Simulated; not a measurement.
A relaxation computed with an electronic-structure code, from input to last step.

```yaml
crystal:
  lattice:
    - [3.673673, 0.0, 0.0]
    - [0.0, 3.673673, 0.0]
    - [0.0, 0.0, 3.673673]
  atoms:
    - { symbol: Fe, position: [0.0, 0.5, 0.5], spin: 1.56 }
    - { symbol: Fe, position: [0.5, 0.5, 0.0], spin: 1.56 }
    - { symbol: Fe, position: [0.5, 0.0, 0.5], spin: 1.56 }
    - { symbol: Fe, position: [0.0, 0.0, 0.0], spin: 3.29 }
    - { symbol: "N", position: [0.5, 0.5, 0.5] }
basis:
  ecutwfc: 420
kpoints:
  mp_grid: { grid: [6, 6, 6] }
hamiltonian:
  xc: pbe
scf:
  occupations: { method: gaussian, width: 0.1 }
  lower_state_search: "off"
output:
  forces: true
  stress: true
  eigenvalues: true
  populations: true
magnetization:
  spin_polarized: true
relax:
  adjacent_minimum: "off"
  f_tol: 0.04
  max_steps: 70
  cell: { stress_tol: 0.4 }
```

```bash
dft run input.yaml --threads 1 --pin off --max-ram 2560MiB --backend cpu --events-out ev --progress --plain --runs-dir out
```

Level of theory: DFT PBE, scalar-relativistic, plane waves, PAW.

Of 7 frames 6 are shown, positions in Å and forces in eV/Å; the SCF threshold varies from step to step. Steps run on the plane waves of an earlier cell, with a Pulay correction in the pressure. The basis is chosen afresh for the last frame, the zero of the energies, and at times for earlier ones too; energy and pressure step there, also at an unchanged geometry. Here that happened at step 5 (-3 meV/atom, 0.4 GPa); the frames before carry an error of that size. The mark taken_back stands on steps that the optimiser undid.

```xyz
5
Lattice="3.6737 0.0000 0.0000 0.0000 3.6737 0.0000 0.0000 0.0000 3.6737" Properties=species:S:1:pos:R:3:forces:R:3 pbc="T T T" step=1 free_energy_over_end_meV_per_atom=42.06 pressure_GPa=12.97
Fe    0.0000    1.8368    1.8368    0.0000    0.0000    0.0000
Fe    1.8368    1.8368    0.0000    0.0000    0.0000    0.0000
Fe    1.8368    0.0000    1.8368    0.0000    0.0000    0.0000
Fe    0.0000    0.0000    0.0000    0.0000    0.0000    0.0000
N     1.8368    1.8368    1.8368    0.0000    0.0000    0.0000
5
Lattice="3.7049 0.0000 0.0000 0.0000 3.7049 0.0000 0.0000 0.0000 3.7049" Properties=species:S:1:pos:R:3:forces:R:3 pbc="T T T" step=2 free_energy_over_end_meV_per_atom=25.54 pressure_GPa=11.40
Fe    0.0000    1.8525    1.8525    0.0000    0.0000    0.0000
Fe    1.8525    1.8525    0.0000    0.0000    0.0000    0.0000
Fe    1.8525    0.0000    1.8525    0.0000    0.0000    0.0000
Fe    0.0000    0.0000    0.0000    0.0000    0.0000    0.0000
N     1.8525    1.8525    1.8525    0.0000    0.0000    0.0000
5
Lattice="3.8840 0.0000 0.0000 0.0000 3.8840 0.0000 0.0000 0.0000 3.8840" Properties=species:S:1:pos:R:3:forces:R:3 pbc="T T T" step=3 free_energy_over_end_meV_per_atom=46.93 pressure_GPa=-14.35 taken_back
Fe    0.0000    1.9420    1.9420    0.0000    0.0000    0.0000
Fe    1.9420    1.9420    0.0000    0.0000    0.0000    0.0000
Fe    1.9420    0.0000    1.9420    0.0000    0.0000    0.0000
Fe    0.0000    0.0000    0.0000    0.0000    0.0000    0.0000
N     1.9420    1.9420    1.9420    0.0000    0.0000    0.0000
5
Lattice="3.7801 0.0000 0.0000 0.0000 3.7801 0.0000 0.0000 0.0000 3.7801" Properties=species:S:1:pos:R:3:forces:R:3 pbc="T T T" step=4 free_energy_over_end_meV_per_atom=2.87 pressure_GPa=0.28
Fe    0.0000    1.8901    1.8901    0.0000    0.0000    0.0000
Fe    1.8901    1.8901    0.0000    0.0000    0.0000    0.0000
Fe    1.8901    0.0000    1.8901    0.0000    0.0000    0.0000
Fe    0.0000    0.0000    0.0000    0.0000    0.0000    0.0000
N     1.8901    1.8901    1.8901    0.0000    0.0000    0.0000
5
Lattice="3.7801 0.0000 0.0000 0.0000 3.7801 0.0000 0.0000 0.0000 3.7801" Properties=species:S:1:pos:R:3:forces:R:3 pbc="T T T" step=5 free_energy_over_end_meV_per_atom=0.06 pressure_GPa=0.70
Fe    0.0000    1.8901    1.8901    0.0000    0.0000    0.0000
Fe    1.8901    1.8901    0.0000    0.0000    0.0000    0.0000
Fe    1.8901    0.0000    1.8901    0.0000    0.0000    0.0000
Fe    0.0000    0.0000    0.0000    0.0000    0.0000    0.0000
N     1.8901    1.8901    1.8901    0.0000    0.0000    0.0000
5
Lattice="3.7850 0.0000 0.0000 0.0000 3.7850 0.0000 0.0000 0.0000 3.7850" Properties=species:S:1:pos:R:3:forces:R:3 pbc="T T T" step=7 free_energy_over_end_meV_per_atom=0.00 pressure_GPa=-0.03
Fe    0.0000    1.8925    1.8925    0.0000    0.0000    0.0000
Fe    1.8925    1.8925    0.0000    0.0000    0.0000    0.0000
Fe    1.8925    0.0000    1.8925    0.0000    0.0000    0.0000
Fe    0.0000    0.0000    0.0000    0.0000    0.0000    0.0000
N     1.8925    1.8925    1.8925    0.0000    0.0000    0.0000
```

The run took 43 s on 1 thread of AMD EPYC 7B13 (Zen 3), on a shared host, peak memory 0.44 GiB.

The k mesh is coarse. Moments started parallel, and an antiferromagnetic order may lie lower.